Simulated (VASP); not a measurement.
# HBr (Fmmm) in VASP: RPA correlation energy with PBE

Aim: the RPA correlation energy of HBr with PBE.

All numbers are computed with VASP 6.6.1; they aren't measurements. Logs are shortened: lines on timing, memory, paths and dates and some standing lists are left out, and cuts for length are marked.

## Step 1: The undisturbed crystal

The structure is orthorhombic, space group Fmmm (No. 69). The conventional cell has a = 5.555 Å, b = 5.640 Å, c = 6.063 Å, α = 90.00°, β = 90.00°, γ = 90.00°. Br (site symmetry mmm) has 6 H at 2.78 to 3.03 Å as nearest neighbours. H (site symmetry mmm) is surrounded by 6 Br at 2.78 to 3.03 Å.

## Step 2: RPA correlation energy, PBE (volume scaled by 1.04)

Contents of POSCAR:

```
HBr
1.0
    0.0000000000      2.8571095188      3.0713927327
    2.8140502441      0.0000000000      3.0713927327
    2.8140502441      2.8571095188      0.0000000000
Br H
1 1
Direct
    0.5000000000      0.5000000000      0.5000000000
    0.0000000000      0.0000000000      0.0000000000
```

Contents of INCAR.step1:

```
SYSTEM = HBr
PREC = Accurate
ENCUT = 350
EDIFF = 1E-8
ISMEAR = 0
SIGMA = 0.05
LREAL = .False.
LASPH = .True.
NELM = 80
ALGO = Normal
LWAVE = .True.
LCHARG = .False.
GGA = PE
```

Contents of INCAR.step2:

```
SYSTEM = HBr
PREC = Accurate
ENCUT = 350
EDIFF = 1E-8
ISMEAR = 0
SIGMA = 0.05
LREAL = .False.
LASPH = .True.
NELM = 1
ALGO = EIGENVAL
LWAVE = .False.
LCHARG = .False.
GGA = PE
LHFCALC = .True.
AEXX = 1.0
ALDAC = 0.0
AGGAC = 0.0
ISTART = 1
PRECFOCK = Fast
```

Contents of INCAR.step3:

```
SYSTEM = HBr
PREC = Accurate
ENCUT = 350
EDIFF = 1E-8
ISMEAR = 0
SIGMA = 0.05
LREAL = .False.
LASPH = .True.
NELM = 1
ALGO = Exact
LWAVE = .True.
LCHARG = .False.
GGA = PE
NBANDS = 752
LOPTICS = .True.
ISTART = 1
```

Contents of INCAR.step4:

```
SYSTEM = HBr
PREC = Accurate
ENCUT = 350
EDIFF = 1E-8
ISMEAR = 0
SIGMA = 0.05
LREAL = .False.
LASPH = .True.
NELM = 80
ALGO = ACFDT
LWAVE = .False.
LCHARG = .False.
GGA = PE
NBANDS = 752
ENCUTGW = 200
NOMEGA = 8
ISTART = 1
PRECFOCK = Fast
```

Contents of KPOINTS:

```
Automatic mesh
0
Gamma
  4 4 4
  0 0 0
```

Potentials or basis: VASP PAW PBE potentials, release 64 (Br_GW, H_GW).

Started as:

```
cat potpaw_PBE.64/Br_GW/POTCAR potpaw_PBE.64/H_GW/POTCAR > POTCAR
cp INCAR.step1 INCAR
mpirun -np 1 vasp_std > vasp.out
cp INCAR.step2 INCAR
mpirun -np 1 vasp_std > vasp.out
cp INCAR.step3 INCAR
mpirun -np 1 vasp_std > vasp.out
cp INCAR.step4 INCAR
mpirun -np 1 vasp_std > vasp.out
```

OUTCAR:

```text
SYSTEM = HBr
   PREC = Accurate
   ENCUT = 350
   EDIFF = 1E-8
   ISMEAR = 0
   LREAL = .False.
   LASPH = .True.
   NELM = 80
   GGA = PE
   ENCUTGW = 200
   ISTART = 1
   PRECFOCK = Fast

 ion  position               nearest neighbor table
   1  0.500  0.500  0.500-
   2  0.000  0.000  0.000-

  LATTYP: Found a face centered orthorhombic cell.
 ALAT       =     5.6281004882
 B/A-ratio  =     1.0153015302
 C/A-ratio  =     1.0914491449

  Lattice vectors:

 A1 = (   0.0000000000,   2.8571095188,   3.0713927327)
 A2 = (   2.8140502441,   0.0000000000,   3.0713927327)
 A3 = (   2.8140502441,   2.8571095188,   0.0000000000)

Analysis of symmetry for initial positions (statically):
=====================================================================
 Subroutine PRICEL returns:
 Original cell was already a primitive cell.

 Routine SETGRP: Setting up the symmetry group for a
 face centered orthorhombic supercell.

 Subroutine GETGRP returns: Found  8 space group operations
 (whereof  8 operations were pure point group operations)
 out of a pool of  8 trial point group operations.

The static configuration has the point symmetry D_2h.

Analysis of symmetry for dynamics (positions and initial velocities):
=====================================================================
 Subroutine PRICEL returns:
 Original cell was already a primitive cell.

 Routine SETGRP: Setting up the symmetry group for a
 face centered orthorhombic supercell.

 Subroutine GETGRP returns: Found  8 space group operations
 (whereof  8 operations were pure point group operations)
 out of a pool of  8 trial point group operations.

The dynamic configuration has the point symmetry D_2h.

 Subroutine INISYM returns: Found  8 space group operations
 (whereof  8 operations are pure point group operations),
 and found     1 'primitive' translations

----------------------------------------------------------------------------------------

                                     Primitive cell

  volume of cell :      49.3883

  direct lattice vectors                    reciprocal lattice vectors
     0.000000000  2.857109519  3.071392733    -0.177679841  0.175002042  0.162792597
     2.814050244  0.000000000  3.071392733     0.177679841 -0.175002042  0.162792597
     2.814050244  2.857109519  0.000000000     0.177679841  0.175002042 -0.162792597

  length of vectors
     4.194821584  4.165613051  4.010231113     0.297820870  0.297820870  0.297820870

  position of ions in fractional coordinates (direct lattice)
     0.500000000  0.500000000  0.500000000
     0.000000000  0.000000000  0.000000000

  ion indices of the primitive-cell ions
   primitive index   ion index
                 1           1
                 2           2

----------------------------------------------------------------------------------------

 KPOINTS: Automatic mesh

Automatic generation of k-mesh.
 Grid dimensions read from file:
 generate k-points for:    4    4    4

 Generating k-lattice:

  Cartesian coordinates                     Fractional coordinates (reciprocal lattice)
    -0.044419960  0.043750510  0.040698149     0.250000000 -0.000000000 -0.000000000
     0.044419960 -0.043750510  0.040698149     0.000000000  0.250000000  0.000000000
     0.044419960  0.043750510 -0.040698149     0.000000000  0.000000000  0.250000000

  Length of vectors
     0.074455217  0.074455217  0.074455217

  Shift w.r.t. Gamma in fractional coordinates (k-lattice)
     0.000000000  0.000000000  0.000000000

 Subroutine IBZKPT returns following result:
 ===========================================

 Found     18 irreducible k-points:

 Following reciprocal coordinates:
            Coordinates               Weight
  0.000000  0.000000  0.000000      1.000000
  0.250000  0.000000  0.000000      8.000000
  0.500000  0.000000  0.000000      4.000000
  0.250000  0.250000  0.000000      2.000000
  0.500000  0.250000  0.000000      8.000000
 -0.250000  0.250000 -0.000000      4.000000
[... 10 lines left out ...]
 -0.250000  0.250000  0.500000      2.000000
  0.000000  0.500000  0.500000      1.000000
   k-points           NKPTS =     18   k-points in BZ     NKDIM =     64   number of bands    NBANDS=    752
   number of dos      NEDOS =    301   number of ions     NIONS =      2
   total plane-waves  NPLWV =  18816
   dimension x,y,z NGX =    28 NGY =   28 NGZ =   24
   dimension x,y,z NGXF=    56 NGYF=   56 NGZF=   48
   ions per type =               1   1
   NGX,Y,Z   is equivalent  to a cutoff of  11.10, 11.17,  9.95 a.u.
   NGXF,Y,Z  is equivalent  to a cutoff of  22.19, 22.35, 19.90 a.u.
 SYSTEM =  HBr
   PREC   = accura    normal or accurate (medium, high low for compatibility)
   ISTART =      1    job   : 0-new  1-cont  2-samecut
   ICHARG =      0    charge: 1-file 2-atom 10-const
   ISPIN  =      1    spin polarized calculation?
   LNONCOLLINEAR =      F non collinear calculations
   LSORBIT =      F    spin-orbit coupling
   LASPH  =      T    aspherical Exc in radial PAW
   ENCUT  =  350.0 eV  25.72 Ry    5.07 a.u.   6.40  6.35  6.12*2*pi/ulx,y,z
   NELM   =     80;   NELMIN=  2; NELMDL=  0     # of ELM steps
   EDIFF  = 0.1E-07   stopping-criterion for ELM
   LREAL  =      F    real-space projection
   EDIFFG = 0.1E-06   stopping-criterion for IOM
   NSW    =      0    number of steps for IOM
   IBRION =     -1    ionic relax: 0-MD 1-quasi-New 2-CG
   NFREE  =      0    steps in history (QN), initial steepest desc. (CG)
   ISIF   =      0    stress and relaxation
   ISYM   =      3    0-nonsym 1-usesym 2-fastsym
   POTIM  = 0.5000    time-step for ionic-motion
   TEBEG  =    0.0;   TEEND  =   0.0 temperature during run
   PSTRESS=    0.0 pullay stress
   NELECT =       8.0000    total number of electrons
   NUPDOWN=      -1.0000    fix difference up-down
   EMIN   =  10.00;   EMAX   =-10.00  energy-range for DOS
   EFERMI =   0.00;   METHOD = LEGACY
   ISMEAR =     0;   SIGMA  =   0.05  broadening in eV -4-tet -1-fermi 0-gaus
   EFERMI_NEDOS =   21; number of points for ismear=-14 and -15
   IALGO  =     38    algorithm
   IMIX   =      4    mixing-type and parameters
     AMIX     =   0.40;   BMIX     =  1.00
     AMIX_MAG =   1.60;   BMIX_MAG =  1.00
  volume/ion in A,a.u.               =      24.69       166.64
  Fermi-wavevector in a.u.,A,eV,Ry     =   0.892408  1.686407 10.835572  0.796392
  Thomas-Fermi vector in A             =   2.014353
   LORBIT       =      0    0 simple, 1 ext, 2 COOP (PROOUT), +10 PAW based schemes
   GGA     = PE    functional components
   LHFCALC =     T    Hartree Fock is set to
   PRECFOCK=fast      Normal, Fast or Accurate (Low or Medium for compatibility)
   ENCUT4O =  -1.0   cutoff for four orbital integrals eV
   NKREDX  =     1    reduce k-point grid by
   NKREDY  =     1    reduce k-point grid by
   NKREDZ  =     1    reduce k-point grid by
   AEXX    =    1.0000 exact exchange contribution
   HFSCREEN=    0.0000 screening length (either q_TF or 0.3 A-1)
   HFSCREENC=   0.0000 screening length for correlation (either q_TF or 0.3 A-1)
   ENCUTFOCK=  -1.0 apply spherical cutoff to Coloumb kernel
   IVDW    =     0    specifies the selected vdW correction
   LEPSILON=     F    determine dielectric tensor
   LRPA    =     F    only Hartree local field effects (RPA)
   LRPAFORCE           =     F    calculate RPA forces
   ENCUTGW             = 200.0    cutoff for response function in eV
   ENCUTGWSOFT         = 160.0    soft cutoff for Coulomb kernel in GW response function in eV
   ENCUTLF             =  -1.0    cutoff for local field effects
   NELMGW              =     1    number of iterations in solving QP/BSE equation
   NELMHF              =     1    number of iterations in the inner HF iteration
   NKREDLFX            =     1    NKREDLFY  =   1   NKREDLFZ  =   1
 non-spin polarized calculation
 Gauss-broadening in eV      SIGMA  =   0.05
  energy-cutoff  :      350.00
  volume of cell :       49.39
 maximum number of plane-waves:       752
 NGX is ok and might be reduce to    28
  NGX = 14; NGY = 14; NGZ = 14
   NGX = 13   NGY = 13   NGZ = 13
 maximum number of plane-waves:       336

      cutoff energy     smooth cutoff   RPA   correlation   Hartree contr. to MP2
---------------------------------------------------------------------------------
            200.000           160.000      -12.3301032412      -41.1041799234
            190.476           152.381      -12.2683245198      -41.0337735230
            181.406           145.125      -12.2008048746      -40.9562923722
            172.768           138.214      -12.1281278862      -40.8723407300
            164.541           131.632      -12.0491084546      -40.7804677812
            156.705           125.364      -11.9644217618      -40.6813770378
            149.243           119.394      -11.8737972318      -40.5746460265
            142.136           113.709      -11.7762447499      -40.4589939585
  linear regression
  converged value                          -13.1599868444      -42.0729466217
```

It took 12 min on 1 thread of AMD EPYC 9R45 (Zen 5), shared host; peak memory 0.82 GiB.

Results:

| Quantity | Value |
| --- | --- |
| Band gap on the k mesh, mean-field level | none (metal or under the smearing width) |
| RPA correlation energy | -6.580 eV/atom |
| RPA total energy per cell | -19.522 eV |
| RPA correlation energy per cell | -13.160 eV |

Levels at points of the mesh, in eV from the Fermi level:
```tsv
k point	band 1	band 2	band 3	band 4	band 5	band 6	band 7	band 8
(0.00, 0.00, 0.00)	-13.18	-0.37	0.00	0.03	0.11	9.80	11.08	11.60
(0.50, 0.00, 0.00)	-12.89	-2.90	-0.21	-0.08	2.03	7.18	9.88	10.46
(0.50, 0.50, 0.00)	-12.86	-1.66	-0.54	-0.47	-0.34	8.73	11.22	13.44
(0.50, 0.00, 0.50)	-12.78	-1.71	-0.83	-0.45	-0.40	8.52	11.93	13.14
(0.00, 0.50, 0.50)	-12.77	-1.71	-0.83	-0.51	-0.41	8.45	12.09	13.18
```

Caveat: the k mesh is coarse (spacing up to 0.47 Å⁻¹), so the values aren't converged; the cutoff is under 1.25 times the usual one of these potentials, so pressure, stress and relaxed cells hold a basis-set (Pulay) error; the ground state has no gap, which makes the many-body step unreliable.

## Step 3: For comparison

An earlier run on the cell as given: functional PBE; potentials or basis VASP PAW PBE potentials, release 64 (Br, H); cutoff 520 eV; k mesh 8 × 8 × 8; occupations fermi-dirac, width 0.05 eV; no spin polarisation.

- Pressure: -7.1 GPa
- Band gap on the k mesh: none (metal or under the smearing width)
